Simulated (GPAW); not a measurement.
# Sn2Ir (Fm-3m) in GPAW: single point with PBE

Aim: the single point of Sn2Ir with PBE.

Program: GPAW 26.7.0. These are calculated values, not measurements. Logs are shortened: lines on timing, memory, paths and dates and some standing lists are left out, and cuts for length are marked. The log counts tension as positive stress, the text compression.

**1. The structure**

It takes space group Fm-3m (No. 225, cubic). The conventional cell has a = 6.338 Å, b = 6.338 Å, c = 6.338 Å, α = 90.00°, β = 90.00°, γ = 90.00°. Ir (site symmetry m-3m) has 8 Sn at 2.74 Å as nearest neighbours. Sn (site symmetry -43m) is surrounded by 4 Ir at 2.74 Å.

**2. Single point, PBE**

Input file run.py:

```python
from ase import Atoms
from ase.dft.bandgap import bandgap
from ase.io import write
from ase.units import GPa
from gpaw import GPAW, PW

atoms = Atoms(['Ir', 'Sn', 'Sn'],
              cell=[[0.0, 3.169, 3.169],
                    [3.169, 0.0, 3.169],
                    [3.169, 3.169, 0.0]],
              scaled_positions=[[0.0, 0.0, 0.0],
                                [0.75, 0.75, 0.75],
                                [0.25, 0.25, 0.25]],
              pbc=True)

calc = GPAW(mode=PW(400),
            xc='PBE',
            kpts={'size': (6, 6, 6), 'gamma': True},
            occupations={'name': 'fermi-dirac', 'width': 0.05},
            nbands=36,
            maxiter=120,
            txt='gpaw.txt')
atoms.calc = calc
energy = atoms.get_potential_energy()
forces = atoms.get_forces()
stress = atoms.get_stress()
calc.write('gs.gpw')
write('result.traj', atoms)
print(f'Energy: {energy:.6f} eV')
print('Forces (eV/A):')
print(forces.round(4))
print('Stress (GPa):', (stress / GPa).round(3))
print('Fermi level:', round(calc.get_fermi_level(), 4), 'eV')
print(f'Gap: {bandgap(calc)[0]:.4f} eV, direct: {bandgap(calc, direct=True)[0]:.4f} eV')
```

Potentials or basis: GPAW PAW data sets (gpaw-data 1.2.1), pw.

Launch:

```
> OMP_NUM_THREADS=1 python run.py
```

gpaw.txt:

```text
__  _  _
 | _ |_)|_||  |
 |__||  | ||/\| - 26.7.0

Input parameters:
  mode=PW(ecut=400.0),
  kpts=MonkhorstPack(size=(6, 6, 6), gamma=True),
  maxiter=120,
  nbands=36,
  occupations=Occupations(name='fermi-dirac', width=0.05),
  xc=XC(name='PBE')

Diagonalizing LCAO Hamiltonian
Converting LCAO to pw mode

                      Sn

            Sn

       Ir

Atoms  # Å, Bohr magnetons
|   | symbol |        x |        y |        z |    initial magnetic moments |
|---|--------|----------|----------|----------|-----------------------------|
| 0 |     Ir | 0.000000 | 0.000000 | 0.000000 | ( 0.0000,  0.0000,  0.0000) |
| 1 |     Sn | 4.753500 | 4.753500 | 4.753500 | ( 0.0000,  0.0000,  0.0000) |
| 2 |     Sn | 1.584500 | 1.584500 | 1.584500 | ( 0.0000,  0.0000,  0.0000) |

Unit cell  # Å
| periodic |        x |        y |        z |  lengths |    angles |
|----------|----------|----------|----------|----------|-----------|
|      yes | 0.000000 | 3.169000 | 3.169000 | 4.481643 | 60.000000 |
|      yes | 3.169000 | 0.000000 | 3.169000 | 4.481643 | 60.000000 |
|      yes | 3.169000 | 3.169000 | 0.000000 | 4.481643 | 60.000000 |

Number of symmetries: 48
Symmetry operations  # r_c * U_cc + t_c -> r_c
|    | kind |            matrix            |
|----|------|------------------------------|
|  0 |  σ   |  1, 0, 0,  1, 0,-1,  1,-1, 0 |
|  1 |  C2  |  1, 0, 0,  1,-1, 0,  1, 0,-1 |
|  2 |  E   |  1, 0, 0,  0, 1, 0,  0, 0, 1 |
|  3 |  σ   |  1, 0, 0,  0, 0, 1,  0, 1, 0 |
|  4 |  C4  |  1, 0,-1,  1, 0, 0,  1,-1, 0 |
|  5 |  S6  |  1, 0,-1,  1,-1, 0,  1, 0, 0 |
|  6 |  σ   |  1, 0,-1,  0, 1,-1,  0, 0,-1 |
|  7 |  C3  |  1, 0,-1,  0, 0,-1,  0, 1,-1 |
|  8 |  S6  |  1,-1, 0,  1, 0, 0,  1, 0,-1 |
|  9 |  C4  |  1,-1, 0,  1, 0,-1,  1, 0, 0 |
| 10 |  C3  |  1,-1, 0,  0,-1, 1,  0,-1, 0 |
| 11 |  σ   |  1,-1, 0,  0,-1, 0,  0,-1, 1 |
| 12 |  σ   |  0, 1, 0,  1, 0, 0,  0, 0, 1 |
| 13 |  C4  |  0, 1, 0,  0, 1,-1, -1, 1, 0 |
| 14 |  C3  |  0, 1, 0,  0, 0, 1,  1, 0, 0 |
| 15 |  S6  |  0, 1, 0, -1, 1, 0,  0, 1,-1 |
| 16 |  C2  |  0, 1,-1,  1, 0,-1,  0, 0,-1 |
| 17 |  σ   |  0, 1,-1,  0, 1, 0, -1, 1, 0 |
| 18 |  S4  |  0, 1,-1,  0, 0,-1,  1, 0,-1 |
| 19 |  C4  |  0, 1,-1, -1, 1, 0,  0, 1, 0 |
| 20 |  C3  |  0, 0, 1,  1, 0, 0,  0, 1, 0 |
| 21 |  σ   |  0, 0, 1,  0, 1, 0,  1, 0, 0 |
| 22 |  S6  |  0, 0, 1,  0,-1, 1, -1, 0, 1 |
| 23 |  C4  |  0, 0, 1, -1, 0, 1,  0,-1, 1 |
| 24 |  S4  |  0, 0,-1,  1, 0,-1,  0, 1,-1 |
| 25 |  C3  |  0, 0,-1,  0, 1,-1,  1, 0,-1 |
| 26 |  C2  |  0, 0,-1,  0,-1, 0, -1, 0, 0 |
| 27 |  S6  |  0, 0,-1, -1, 0, 0,  0,-1, 0 |
| 28 |  S4  |  0,-1, 1,  1,-1, 0,  0,-1, 0 |
| 29 |  C4  |  0,-1, 1,  0, 0, 1, -1, 0, 1 |
| 30 |  C2  |  0,-1, 1,  0,-1, 0,  1,-1, 0 |
| 31 |  σ   |  0,-1, 1, -1, 0, 1,  0, 0, 1 |
| 32 |  C3  |  0,-1, 0,  1,-1, 0,  0,-1, 1 |
| 33 |  S6  |  0,-1, 0,  0, 0,-1, -1, 0, 0 |
| 34 |  S4  |  0,-1, 0,  0,-1, 1,  1,-1, 0 |
| 35 |  C2  |  0,-1, 0, -1, 0, 0,  0, 0,-1 |
| 36 |  C2  | -1, 1, 0,  0, 1, 0,  0, 1,-1 |
| 37 |  S6  | -1, 1, 0,  0, 1,-1,  0, 1, 0 |
| 38 |  S4  | -1, 1, 0, -1, 0, 1, -1, 0, 0 |
| 39 |  C3  | -1, 1, 0, -1, 0, 0, -1, 0, 1 |
| 40 |  S6  | -1, 0, 1,  0, 0, 1,  0,-1, 1 |
| 41 |  C2  | -1, 0, 1,  0,-1, 1,  0, 0, 1 |
| 42 |  C3  | -1, 0, 1, -1, 1, 0, -1, 0, 0 |
| 43 |  S4  | -1, 0, 1, -1, 0, 0, -1, 1, 0 |
| 44 |  C2  | -1, 0, 0,  0, 0,-1,  0,-1, 0 |
| 45 |  i   | -1, 0, 0,  0,-1, 0,  0, 0,-1 |
| 46 |  σ   | -1, 0, 0, -1, 1, 0, -1, 0, 1 |
| 47 |  C2  | -1, 0, 0, -1, 0, 1, -1, 1, 0 |

BZ-sampling:
  Number of BZ points: 216
  Number of IBZ points: 16

  Monkhorst-Pack size: [6, 6, 6]
  Monkhorst-Pack shift: [0.08333333333333333, 0.08333333333333333, 0.08333333333333333]

K-points  # in reciprocal-cell coordinates
|     |                                coordinates |     weight |
|-----|--------------------------------------------|------------|
|   0 | (  0.00000000,   0.00000000,   0.00000000) | 0.00462963 |
|   1 | (  0.16666667,   0.16666667,   0.00000000) | 0.02777778 |
|   2 | (  0.16666667,   0.16666667,   0.16666667) | 0.03703704 |
|   3 | (  0.33333333,   0.16666667,   0.16666667) | 0.05555556 |
|   4 | (  0.33333333,   0.33333333,  -0.33333333) | 0.05555556 |
|   5 | (  0.33333333,   0.33333333,   0.00000000) | 0.02777778 |
|   6 | (  0.33333333,   0.33333333,   0.16666667) | 0.11111111 |
|   7 | (  0.33333333,   0.33333333,   0.33333333) | 0.03703704 |
|   8 | (  0.50000000,   0.33333333,  -0.33333333) | 0.11111111 |
|   9 | (  0.50000000,   0.33333333,  -0.16666667) | 0.05555556 |
| ... |                                            |            |
|  15 | (  0.50000000,   0.50000000,   0.50000000) | 0.01851852 |

Plane wave coefficients: 1173
Cutoff: 400.0 eV

Spin-components: 1 (collinear spins)
Bands:           36
Projectors:      18
Spin-degeneracy: 2
Datatype:        complex128

Parallelization:
  kpt:    1
  domain: 1
  band:   1

Density:
  Valence electrons: 43.0
  Components: 1
  Grid points: [21 21 21]
  Charge: 0.0  # |e|

Potential:
  Grid points: [21 21 21]

species:
  Ir:
    name:    Iridium
    Z:       77.0
    valence: 15
    core:    62
    charge:  0.0  # [|e|]
    compensation charges:
      type: gauss
      rc: 0.40  # [Å]
      lmax: 2
    cutoffs:
      filter: 2.40  # [Å]
      core: 2.36  # [Å]
    projectors
    | kind |    occ | energy [eV] | rcut [Å] |
    |------|--------|-------------|----------|
    |   6s |  2.000 |      -6.307 |    1.296 |
    |   5p |  6.000 |     -54.741 |    1.328 |
    |   6p |  0.000 |      -1.224 |    1.328 |
    |   5d |  7.000 |      -7.169 |    1.286 |
    |    s |        |      20.905 |    1.296 |
    |    d |        |      20.043 |    1.286 |

    Using partial waves for Ir as LCAO basis

  Sn:
    name:    Tin
    Z:       50.0
    valence: 14
    core:    36
    charge:  0.0  # [|e|]
    compensation charges:
      type: gauss
      rc: 0.38  # [Å]
      lmax: 2
    cutoffs:
      filter: 2.23  # [Å]
      core: 2.35  # [Å]
    projectors
    | kind |    occ | energy [eV] | rcut [Å] |
    |------|--------|-------------|----------|
    |   5s |  2.000 |     -10.538 |    1.201 |
    |   5p |  2.000 |      -3.696 |    1.270 |
    |   4d | 10.000 |     -25.845 |    1.185 |
    |    s |        |      16.674 |    1.201 |
    |    p |        |      23.515 |    1.270 |
    |    d |        |       1.367 |    1.185 |

    Using partial waves for Sn as LCAO basis

Reference energy: -820506.235950  # eV

eigensolver:
  PPCG
  Converge bands: occupied
  niter=2

density mixing:
  MSR1-Mixer
  Pratt-step length: 0.05
  Maximum mixing coefficient: 0.75
  Old densities: 10
  SVD Regularization: 0.005
  Good broyden scale: 1.0
  Trust region scale: 1.0
  Backstep threshold: 4.0
  History deletion threshold: 6.0
  Fourier metric: weight=20.0, sigma=0.015

occupation numbers:
  Fermi-Dirac:
    width: 0.0500  # eV

poisson solver:
  ecut: 3200.0  # eV

xc functional:
  name: PBE with 2 nearest neighbor stencil

convergence criteria:
- Maximum [total energy] change in last 3 cyles: 0.0005 eV / valence electron
- Maximum integral of absolute [dens]ity change: 0.0001 electrons / valence electron
- Maximum integral of absolute [eigenst]ate change: 4e-08 eV^2 / valence electron
maximum number of iterations: 120

SCF iterations
|iter     | |      energy | eigst |  dens |
|---------|-|-------------|-------|-------|
|iter:   1| |  -18.709032 | +0.14 |       |
|iter:   2| |  -18.512711 | -1.78 | -1.27 |
|iter:   3| |  -18.039013 | -2.09 | -1.33 |
|iter:   4| |  -18.001344 | -3.13 | -1.64 |
|iter:   5| |  -18.002813 | -3.13 | -1.91 |
|iter:   6| |  -18.004584c| -4.26 | -2.53 |
|iter:   7| |  -18.004980c| -4.74 | -2.95 |
|iter:   8| |  -18.004992c| -6.36 | -3.83 |
|iter:   9| |  -18.004994c| -7.69c| -4.51c|

Converged in 9 steps
Energy contributions relative to reference atoms: (reference = -820506.235950)

Energy contributions:
  Kinetic:          29.151516
  Coulomb:         -24.612971
  Zero:             -0.123221
  External:          0.000000
  Xc:              -22.412381
  Entropy:          -0.015874
  Spinorbit:         0.000000
  ----------------------------
  Free energy:     -18.012931
  Extrapolated:    -18.004994

dipole moment: (-22.814697, -22.814697, -22.814697)  # |e|*Ang

Fermi level: 9.342
Eigenvalues  # (at kpt = [0.000, 0.000, 0.000])
| band index |      eig [eV] | occ [0-2] |
|------------|---------------|-----------|
|          0 |       -39.238 |     2.000 |
|        ... |               |           |
|         12 |       -11.798 |     2.000 |
|         13 |        -2.227 |     2.000 |
|         14 |         4.910 |     2.000 |
|         15 |         4.910 |     2.000 |
|         16 |         4.910 |     2.000 |
|         17 |         7.140 |     2.000 |
[... 8 lines left out ...]
|         26 |        13.892 |     0.000 |
|         27 |        13.892 |     0.000 |
|        ... |               |           |
|         35 |        26.421 |     0.000 |

No gap
No difference between direct/indirect transitions

Forces  # eV/Ang
|        x |        y |        z |
|----------|----------|----------|
| -0.00000 | -0.00000 | -0.00000 |  # Ir   0
| -0.00000 | -0.00000 |  0.00000 |  # Sn   1
|  0.00000 |  0.00000 |  0.00000 |  # Sn   2

Stress tensor  # eV/Ang^3
|         x |         y |         z |
|-----------|-----------|-----------|
| -0.006958 | -0.000000 |  0.000000 |
| -0.000000 | -0.006958 |  0.000000 |
|  0.000000 |  0.000000 | -0.006958 |

# Writing to gs.gpw (mode='')
```

It took 15 s on 1 thread of Arm Neoverse V2, shared host; peak memory 0.15 GiB.

The run converged, but some of its settings lie outside the range that counts as converged, so its numbers aren't taken as properties of the crystal.

What came out:

```
Free energy            : -18.0129 eV
Pressure               : 1.1 GPa
Band gap on the k mesh : none (metal or under the smearing width)
```

Caveat: the cutoff is short for stress and forces, so pressures can be off by a GPa or more.
